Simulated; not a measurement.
Varying the input for HfPd

All trials start from this input:

```yaml
crystal:
  lattice:
    - [3.30558441, 0.0, 0.0]
    - [0.0, 3.30558441, 0.0]
    - [0.0, 0.0, 3.30558441]
  atoms:
    - { symbol: Hf, position: [0.0, 0.0, 0.0] }
    - { symbol: Pd, position: [0.5, 0.5, 0.5] }
basis:
  ecutwfc: 420
kpoints:
  mp_grid: { grid: [4, 4, 4] }
hamiltonian:
  xc: pbe
scf:
  occupations: { method: gaussian, width: 0.1 }
output:
  forces: true
  stress: true
  eigenvalues: true
```

Command:

```bash
dft run input.yaml --threads 1 --pin off --max-ram 1331MiB --backend cpu --events-out ev --progress --plain --runs-dir out
```

The run converges in 6 SCF iterations on 10 irreducible k-points: pressure 2.48 GPa, no gap.

Settings here are deliberately varied, not converged. Each trial's input is given as a difference from the reference's; energies are extrapolated to zero smearing where there is one, and pressure is positive in compression. Charged cells sit in a uniform background, and their pressures hang on that convention.

Problem. Trial 1:

```diff
 basis:
-  ecutwfc: 420
+  ecutwfc: 500
 hamiltonian:
-  xc: pbe
+  xc: r2scan
```

What happens?

Solution. The run converges in 8 SCF iterations on 10 irreducible k-points: pressure -0.66 GPa, no gap.

Problem. Trial 2:

```diff
 basis:
-  ecutwfc: 420
+  ecutwfc: 190
+  ecutrho_ratio: 12
 kpoints:
-  mp_grid: { grid: [4, 4, 4] }
+  mp_grid: { grid: [6, 6, 6], shift: [0.5, 0.5, 0.5] }
```

What happens?

Solution. The run converges in 8 SCF iterations on 10 irreducible k-points: energy 12.15 eV per atom above the reference, pressure 6.43 GPa (unreliable at so low a cutoff), no gap. It warns that the cutoff lies under the recommended one, 420 eV for these potentials.

Problem. Trial 3 (volume scaled):

```diff
 crystal:
   lattice:
-    - [3.30558441, 0.0, 0.0]
-    - [0.0, 3.30558441, 0.0]
-    - [0.0, 0.0, 3.30558441]
+    - [3.1962278284, 0.0, 0.0]
+    - [0.0, 3.1962278284, 0.0]
+    - [0.0, 0.0, 3.1962278284]
 basis:
+  xc_grid: 1
 hamiltonian:
+  dispersion: d3bjatm
 scf:
+  lower_state_search: "off"
+magnetization:
+  spin_polarized: true
```

What does the program give?

Solution. The run converges in 21 SCF iterations on 10 irreducible k-points: pressure 18.24 GPa, no gap, cell moment 0.00 μB. It warns that no starting moments were given; that the state wasn't tested for a lower one.

Problem. Trial 4:

```diff
+total_charge: 2
 hamiltonian:
-  xc: pbe
+  xc: tpss
 scf:
+  mixing: { algorithm: broyden, ndim: 1, beta: 1.0, preconditioner: none }
+  initial_density: { chi_scale: 0, normalization: atom }
+  max_iter: 86
```

How does this run end?

Solution. The program refuses the input:

```text
Error: YAML parse error: error: line 15 column 7: hamiltonian.xc: unknown variant `tpss`, expected one of `lda`, `lda-pw`, `pw92`, `pbe`, `pbesol`, `rpbe`, `revpbe`, `blyp`, `pbe0`, `revpbe0`, `b3lyp`, `b3lyp5`, `hse06`, `wpbeh`, `hiss`, `lc_wpbe`, `cam_b3lyp`, `hf`, `r2scan` …
```

Next try, with these keys changed back:

```diff
 hamiltonian:
-  xc: tpss
+  xc: pbe
```

The run converges in 48 SCF iterations on 10 irreducible k-points: pressure 27.77 GPa (with the neutralising background of the charged cell), no gap.

Problem. Trial 5:

```diff
 crystal:
   lattice:
-    - [3.30558441, 0.0, 0.0]
-    - [0.0, 3.30558441, 0.0]
-    - [0.0, 0.0, 3.30558441]
+    - [3.3914818985, 0.0, 0.0]
+    - [0.0, 3.3914818985, 0.0]
+    - [0.0, 0.0, 3.3914818985]
+  symmetry: { tolerance: 0.001 }
 kpoints:
-  mp_grid: { grid: [4, 4, 4] }
+  mp_grid: { grid: [1, 1, 1] }
 hamiltonian:
+  dispersion: vdw-df
 scf:
+  max_iter: 90
```

How does this run end?

Solution. The program refuses the input:

```text
Error: YAML parse error: error: line 16 column 15: hamiltonian.dispersion: `vdw-df` is not `none`, `rvv10`, `d3bj`, `d3bjatm`, `d4` or a map `{method: …, s8: …, a1: …, a2_bohr: …}` (numbers without units, a2 in bohr) or `{method: …, functional: …}`
```

Next try, with these keys changed back:

```diff
 hamiltonian:
-  dispersion: vdw-df
```

The run converges in 10 SCF iterations on 1 irreducible k-point: energy 2.45 eV per atom below the reference, pressure -27.37 GPa, no gap.

Problem. Trial 6:

```diff
 kpoints:
-  mp_grid: { grid: [4, 4, 4] }
+  mp_grid: { kspacing: 0.41 }
+  band_path: { path: [[0, 0, 0], [0.5, 0, 0], [0.5, 0.5, 0.5]], npoints: 4 }
```

What does the program give?

Solution. The run converges in 8 SCF iterations on 10 irreducible k-points: energy 59.0 meV per atom above the reference, pressure 4.88 GPa, no gap.

Wall time of the runs with 2 atoms in the input, where recorded: PBE single point (5 runs), 1.4 to 42 s each; r2SCAN single point, 5.4 s; PBE+D3(BJ)+ATM single point, 5.9 s. They ran on one thread (processor not recorded). The times give a sense of scale, and aren't a controlled comparison. The program was a development build.
